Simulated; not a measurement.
# BiPd: equation of state with PBEsol

Crystal: BiPd.

```
Bi Pd
1.0
     4.23000    0.00000    0.00000
    -2.11500    3.66329    0.00000
     0.00000    0.00000    5.69000
Bi Pd
2 2
Direct
  0.66667 0.33333 0.75000
  0.33333 0.66667 0.25000
  0.00000 0.00000 0.50000
  0.00000 0.00000 0.00000
```

Measurements of this composition are mostly on another form, of space group No. 4.

```
Program             : unnamed code
Task                : equation of state
Functional          : PBEsol
Potentials or basis : built-in PAW
Cutoff              : 420 eV
Density cutoff      : 1680 eV
k mesh              : 7 × 7 × 5
Occupations         : fermi-dirac, width 0.05 eV
Spin                : no spin polarisation
```

```json
{
 "Equilibrium volume": "22.13 Å³/atom",
 "Bulk modulus at fixed shape and positions": "106 GPa",
 "Pressure derivative of the bulk modulus": "5.0"
}
```

Energy against volume, from the lowest point:
| volume (Å³/atom) | energy (meV/atom) |
| --- | --- |
| 20.720 | 33.80 |
| 21.161 | 15.25 |
| 21.602 | 4.27 |
| 22.043 | 0.00 |
| 22.483 | 1.69 |
| 22.924 | 8.67 |
| 23.365 | 20.32 |

All runs of the series together: 21 s on 2 threads of Arm Neoverse V1, on a shared host.

Caveat: the cell was scaled at fixed shape and fractional positions, which overstates the stiffness of a crystal with free parameters, most of all of layers and chains.
